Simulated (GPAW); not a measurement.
# InTe (Pm-3m) in GPAW: single point with PBE

Aim: the single point of InTe with PBE.

Program: GPAW 26.7.0. These are calculated values, not measurements. Logs are shortened: lines on timing, memory, paths and dates and some standing lists are left out, and cuts for length are marked. The log counts tension as positive stress, the text compression.

## (1) The crystal as given

Symmetry: Pm-3m, No. 221, cubic system. Conventional cell: a = 3.882 Å, b = 3.882 Å, c = 3.882 Å, α = 90.00°, β = 90.00°, γ = 90.00°. Around Te (site symmetry m-3m) lie 8 In at 3.36 Å. In (site symmetry m-3m) is surrounded by 8 Te at 3.36 Å.

The cell comes from a database or a generator and needn't be the stable form of this composition.

## (2) Single point, PBE

Contents of run.py:

```python
from ase.io import read
from gpaw import PW
from gpaw.dft import DFT

atoms = read('InTe.cif')

dft = DFT(atoms,
          mode=PW(600),
          xc='PBE',
          kpts={'size': (7, 7, 7), 'gamma': True},
          occupations={'name': 'fermi-dirac', 'width': 0.05},
          nbands=18,
          convergence={'density': 1e-05, 'energy': 1e-05},
          maxiter=150,
          txt='gpaw.txt')
print(f'Energy: {dft.calculate_energy():.6f} eV')
print('Forces (eV/A):')
print(dft.calculate_forces().round(4))
print('Stress (eV/A^3):', dft.calculate_stress().round(6))
dft.write_gpw_file('gs.gpw')
```

Contents of InTe.cif:

```cif
data_InTe
_cell_length_a 3.88235600
_cell_length_b 3.88235600
_cell_length_c 3.88235600
_cell_angle_alpha 90.00000000
_cell_angle_beta 90.00000000
_cell_angle_gamma 90.00000000
_space_group_name_H-M_alt 'P1'
_space_group_name_Hall 'P 1'
_space_group_IT_number 1
loop_
_space_group_symop_operation_xyz
'x,y,z'
loop_
_atom_site_label
_atom_site_type_symbol
_atom_site_symmetry_multiplicity
_atom_site_Wyckoff_symbol
_atom_site_fract_x
_atom_site_fract_y
_atom_site_fract_z
_atom_site_occupancy
Te1 Te 1 a 0.5000000000 0.5000000000 0.5000000000 1
In1 In 1 a 0.0000000000 0.0000000000 0.0000000000 1
```

Potentials or basis: GPAW PAW data sets (gpaw-data 1.2.1), pw.

The run is started by

```console
OMP_NUM_THREADS=1 python run.py
```

gpaw.txt:

```text
Diagonalizing LCAO Hamiltonian
Converting LCAO to pw mode
   .---------.
  /|         |
 * |         |
 | |         |
 | |   Te    |
 | .---------.
 |/         /
 In--------*

Atoms  # Å, Bohr magnetons
|   | symbol |        x |        y |        z |    initial magnetic moments |
|---|--------|----------|----------|----------|-----------------------------|
| 0 |     Te | 1.941178 | 1.941178 | 1.941178 | ( 0.0000,  0.0000,  0.0000) |
| 1 |     In | 0.000000 | 0.000000 | 0.000000 | ( 0.0000,  0.0000,  0.0000) |

Unit cell  # Å
| periodic |        x |        y |        z |  lengths |    angles |
|----------|----------|----------|----------|----------|-----------|
|      yes | 3.882356 | 0.000000 | 0.000000 | 3.882356 | 90.000000 |
|      yes | 0.000000 | 3.882356 | 0.000000 | 3.882356 | 90.000000 |
|      yes | 0.000000 | 0.000000 | 3.882356 | 3.882356 | 90.000000 |

Number of symmetries: 48
Symmetry operations  # r_c * U_cc + t_c -> r_c
|    | kind |            matrix            |
|----|------|------------------------------|
|  0 |  E   |  1, 0, 0,  0, 1, 0,  0, 0, 1 |
|  1 |  σ   |  1, 0, 0,  0, 1, 0,  0, 0,-1 |
|  2 |  σ   |  1, 0, 0,  0, 0, 1,  0, 1, 0 |
|  3 |  C4  |  1, 0, 0,  0, 0, 1,  0,-1, 0 |
|  4 |  C4  |  1, 0, 0,  0, 0,-1,  0, 1, 0 |
|  5 |  σ   |  1, 0, 0,  0, 0,-1,  0,-1, 0 |
|  6 |  σ   |  1, 0, 0,  0,-1, 0,  0, 0, 1 |
|  7 |  C2  |  1, 0, 0,  0,-1, 0,  0, 0,-1 |
|  8 |  σ   |  0, 1, 0,  1, 0, 0,  0, 0, 1 |
|  9 |  C2  |  0, 1, 0,  1, 0, 0,  0, 0,-1 |
| 10 |  C3  |  0, 1, 0,  0, 0, 1,  1, 0, 0 |
| 11 |  S6  |  0, 1, 0,  0, 0, 1, -1, 0, 0 |
| 12 |  S6  |  0, 1, 0,  0, 0,-1,  1, 0, 0 |
| 13 |  C3  |  0, 1, 0,  0, 0,-1, -1, 0, 0 |
| 14 |  C4  |  0, 1, 0, -1, 0, 0,  0, 0, 1 |
| 15 |  S4  |  0, 1, 0, -1, 0, 0,  0, 0,-1 |
| 16 |  C3  |  0, 0, 1,  1, 0, 0,  0, 1, 0 |
| 17 |  S6  |  0, 0, 1,  1, 0, 0,  0,-1, 0 |
| 18 |  σ   |  0, 0, 1,  0, 1, 0,  1, 0, 0 |
| 19 |  C4  |  0, 0, 1,  0, 1, 0, -1, 0, 0 |
| 20 |  C2  |  0, 0, 1,  0,-1, 0,  1, 0, 0 |
| 21 |  S4  |  0, 0, 1,  0,-1, 0, -1, 0, 0 |
| 22 |  S6  |  0, 0, 1, -1, 0, 0,  0, 1, 0 |
| 23 |  C3  |  0, 0, 1, -1, 0, 0,  0,-1, 0 |
| 24 |  S6  |  0, 0,-1,  1, 0, 0,  0, 1, 0 |
| 25 |  C3  |  0, 0,-1,  1, 0, 0,  0,-1, 0 |
| 26 |  C4  |  0, 0,-1,  0, 1, 0,  1, 0, 0 |
| 27 |  σ   |  0, 0,-1,  0, 1, 0, -1, 0, 0 |
| 28 |  S4  |  0, 0,-1,  0,-1, 0,  1, 0, 0 |
| 29 |  C2  |  0, 0,-1,  0,-1, 0, -1, 0, 0 |
| 30 |  C3  |  0, 0,-1, -1, 0, 0,  0, 1, 0 |
| 31 |  S6  |  0, 0,-1, -1, 0, 0,  0,-1, 0 |
| 32 |  C4  |  0,-1, 0,  1, 0, 0,  0, 0, 1 |
| 33 |  S4  |  0,-1, 0,  1, 0, 0,  0, 0,-1 |
| 34 |  S6  |  0,-1, 0,  0, 0, 1,  1, 0, 0 |
| 35 |  C3  |  0,-1, 0,  0, 0, 1, -1, 0, 0 |
| 36 |  C3  |  0,-1, 0,  0, 0,-1,  1, 0, 0 |
| 37 |  S6  |  0,-1, 0,  0, 0,-1, -1, 0, 0 |
| 38 |  σ   |  0,-1, 0, -1, 0, 0,  0, 0, 1 |
| 39 |  C2  |  0,-1, 0, -1, 0, 0,  0, 0,-1 |
| 40 |  σ   | -1, 0, 0,  0, 1, 0,  0, 0, 1 |
| 41 |  C2  | -1, 0, 0,  0, 1, 0,  0, 0,-1 |
| 42 |  C2  | -1, 0, 0,  0, 0, 1,  0, 1, 0 |
| 43 |  S4  | -1, 0, 0,  0, 0, 1,  0,-1, 0 |
| 44 |  S4  | -1, 0, 0,  0, 0,-1,  0, 1, 0 |
| 45 |  C2  | -1, 0, 0,  0, 0,-1,  0,-1, 0 |
| 46 |  C2  | -1, 0, 0,  0,-1, 0,  0, 0, 1 |
| 47 |  i   | -1, 0, 0,  0,-1, 0,  0, 0,-1 |

BZ-sampling:
  Number of BZ points: 343
  Number of IBZ points: 20

  Monkhorst-Pack size: [7, 7, 7]
  Monkhorst-Pack shift: [0, 0, 0]

K-points  # in reciprocal-cell coordinates
|     |                                coordinates |     weight |
|-----|--------------------------------------------|------------|
|   0 | (  0.00000000,   0.00000000,   0.00000000) | 0.00291545 |
|   1 | (  0.14285714,   0.00000000,   0.00000000) | 0.01749271 |
|   2 | (  0.14285714,   0.14285714,   0.00000000) | 0.03498542 |
|   3 | (  0.14285714,   0.14285714,   0.14285714) | 0.02332362 |
|   4 | (  0.28571429,   0.00000000,   0.00000000) | 0.01749271 |
|   5 | (  0.28571429,   0.14285714,   0.00000000) | 0.06997085 |
|   6 | (  0.28571429,   0.14285714,   0.14285714) | 0.06997085 |
|   7 | (  0.28571429,   0.28571429,   0.00000000) | 0.03498542 |
|   8 | (  0.28571429,   0.28571429,   0.14285714) | 0.06997085 |
|   9 | (  0.28571429,   0.28571429,   0.28571429) | 0.02332362 |
| ... |                                            |            |
|  19 | (  0.42857143,   0.42857143,   0.42857143) | 0.02332362 |

Plane wave coefficients: 1969
Cutoff: 600.0 eV

Spin-components: 1 (collinear spins)
Bands:           18
Projectors:      11
Spin-degeneracy: 2
Datatype:        complex128

Parallelization:
  kpt:    1
  domain: 1
  band:   1

Density:
  Valence electrons: 19.0
  Components: 1
  Grid points: [24 24 24]
  Charge: 0.0  # |e|

Potential:
  Grid points: [24 24 24]

species:
  Te:
    name:    Tellurium
    Z:       52.0
    valence: 6
    core:    46
    charge:  0.0  # [|e|]
    compensation charges:
      type: gauss
      rc: 0.36  # [Å]
      lmax: 2
    cutoffs:
      filter: 2.09  # [Å]
      core: 3.17  # [Å]
    projectors
    | kind |    occ | energy [eV] | rcut [Å] |
    |------|--------|-------------|----------|
    |   5s |  2.000 |     -15.089 |    1.180 |
    |   5p |  4.000 |      -5.955 |    1.196 |
    |    s |        |      12.123 |    1.180 |
    |    p |        |      21.256 |    1.196 |
    |    d |        |       0.000 |    1.238 |

    Using partial waves for Te as LCAO basis

  In:
    name:    Indium
    Z:       49.0
    valence: 13
    core:    36
    charge:  0.0  # [|e|]
    compensation charges:
      type: gauss
      rc: 0.36  # [Å]
      lmax: 2
    cutoffs:
      filter: 2.09  # [Å]
      core: 2.48  # [Å]
    projectors
    | kind |    occ | energy [eV] | rcut [Å] |
    |------|--------|-------------|----------|
    |   5s |  2.000 |      -8.203 |    1.185 |
    |   5p |  1.000 |      -2.521 |    1.244 |
    |   4d | 10.000 |     -18.629 |    1.148 |
    |    s |        |      19.008 |    1.185 |
    |    p |        |      24.691 |    1.244 |
    |    d |        |       8.583 |    1.148 |

    Using partial waves for In as LCAO basis

Reference energy: -344766.103094  # eV

eigensolver:
  PPCG
  Converge bands: occupied
  niter=2

density mixing:
  MSR1-Mixer
  Pratt-step length: 0.05
  Maximum mixing coefficient: 0.75
  Old densities: 10
  SVD Regularization: 0.005
  Good broyden scale: 1.0
  Trust region scale: 1.0
  Backstep threshold: 4.0
  History deletion threshold: 6.0
  Fourier metric: weight=20.0, sigma=0.015

occupation numbers:
  Fermi-Dirac:
    width: 0.0500  # eV

poisson solver:
  ecut: 4800.0  # eV

xc functional:
  name: PBE with 2 nearest neighbor stencil

convergence criteria:
- Maximum integral of absolute [dens]ity change: 1e-05 electrons / valence electron
- Maximum [total energy] change in last 3 cyles: 1e-05 eV / valence electron
- Maximum integral of absolute [eigenst]ate change: 4e-08 eV^2 / valence electron
maximum number of iterations: 150

SCF iterations
|iter     | |      energy | eigst |  dens |
|---------|-|-------------|-------|-------|
|iter:   1| |   -6.212824 | -0.34 |       |
|iter:   2| |   -6.192594 | -2.45 | -1.43 |
|iter:   3| |   -6.119822 | -2.44 | -1.47 |
|iter:   4| |   -6.118102 | -3.57 | -2.05 |
|iter:   5| |   -6.118055 | -4.60 | -2.56 |
|iter:   6| |   -6.118066c| -5.85 | -3.27 |
|iter:   7| |   -6.118073c| -6.77 | -3.75 |
|iter:   8| |   -6.118073c| -7.63c| -4.84 |
|iter:   9| |   -6.118073c| -8.34c| -5.23c|
SCF steps: 9
Energy contributions relative to reference atoms: (reference = -344766.103094)

Energy contributions:
  Kinetic:          17.133879
  Coulomb:         -16.451314
  Zero:              0.289549
  External:          0.000000
  Xc:               -7.081247
  Entropy:          -0.017878
  Spinorbit:         0.000000
  ----------------------------
  Free energy:      -6.127012
  Extrapolated:     -6.118073

Forces  # eV/Ang
|        x |       y |        z |
|----------|---------|----------|
|  0.00000 | 0.00000 |  0.00000 |  # Te   0
| -0.00000 | 0.00000 | -0.00000 |  # In   1

Stress tensor  # eV/Ang^3
|        x |        y |        z |
|----------|----------|----------|
| 0.001268 | 0.000000 | 0.000000 |
| 0.000000 | 0.001268 | 0.000000 |
| 0.000000 | 0.000000 | 0.001268 |

Writing to gs.gpw (mode='')

  __  _  _
 | _ |_)|_||  |
 |__||  | ||/\| - 26.7.0

Input parameters:
  mode=PW(ecut=600.0),
  convergence={'density': 1e-05, 'energy': 1e-05},
  kpts=MonkhorstPack(size=(7, 7, 7), gamma=True),
  maxiter=150,
  nbands=18,
  occupations=Occupations(name='fermi-dirac', width=0.05),
  xc=XC(name='PBE')
# Writing to gs.gpw (mode='')
```

Run time: 8.7 s. Hardware: 1 thread of INTEL XEON PLATINUM 8581C at 2.30GHz (Emerald Rapids), shared host; peak memory 0.16 GiB.

Results:

```
Free energy            : -6.1270 eV
Pressure               : -0.2 GPa
Band gap on the k mesh : none (metal or under the smearing width)
```

Levels at points of the mesh, in eV from the Fermi level:
```
           k point  band 5  band 6  band 7  band 8  band 9  band 10  band 11  band 12  band 13  band 14
(0.00, 0.00, 0.00)  -14.33  -12.08   -3.31   -1.35   -1.35    -1.35     4.15     4.15     7.06     7.06
```

## (3) The reference run

An earlier run on the cell as given: functional PBE; potentials or basis GPAW PAW data sets (gpaw-data 1.2.1); cutoff 600 eV; basis pw; k mesh 7 × 7 × 7; occupations fermi-dirac, width 0.05 eV; no spin polarisation.

- Pressure: -0.2 GPa
- Band gap on the k mesh: none (metal or under the smearing width)
